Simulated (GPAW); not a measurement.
The system is BaC2.

```
CELL_PARAMETERS angstrom
-2.20352 2.20352 3.63449
2.20352 -2.20352 3.63449
2.20352 2.20352 -3.63449
ATOMIC_POSITIONS crystal
Ba 0.00000 0.00000 0.00000
C 0.41299 0.41299 0.00000
C 0.58701 0.58701 0.00000
```

The cell comes from a database or a generator and needn't be the stable form of this composition.

Base run:

```yaml
Program: GPAW 26.7.0
Functional: r2SCAN
Potentials_or_basis: GPAW PAW data sets (gpaw-data 1.2.1)
Cutoff: 800 eV
Basis: pw
k_mesh: 6 × 6 × 6
Occupations: fermi-dirac, width 0.05 eV
Spin: no spin polarisation
```

Its results: band gap on the k mesh 1.94 eV, indirect (least direct gap 2.62 eV); pressure -1.1 GPa; largest force 0.689 eV/Å.

Q: The run is repeated on the same cell with these changes: functional from r2SCAN to LDA; potentials or basis from GPAW PAW data sets (gpaw-data 1.2.1) to the program's PAW data sets (release 1.2.1) made for this functional. What comes out?

A: Band gap on the k mesh 1.47 eV, indirect (least direct gap 2.18 eV); pressure -4.0 GPa; largest force 0.559 eV/Å.

Caveats: spin-orbit coupling is left out, which moves the levels of the heavy elements; the PAW data sets were made with another functional, which shifts forces and pressure a little (some runs).

Wall time of the runs with 3 atoms in the input: LDA band structure, 76 s; r2SCAN band structure, 3.7 min. They ran on one thread of Arm Neoverse V2. Each time covers all that its run computed. The hosts were shared with other jobs.
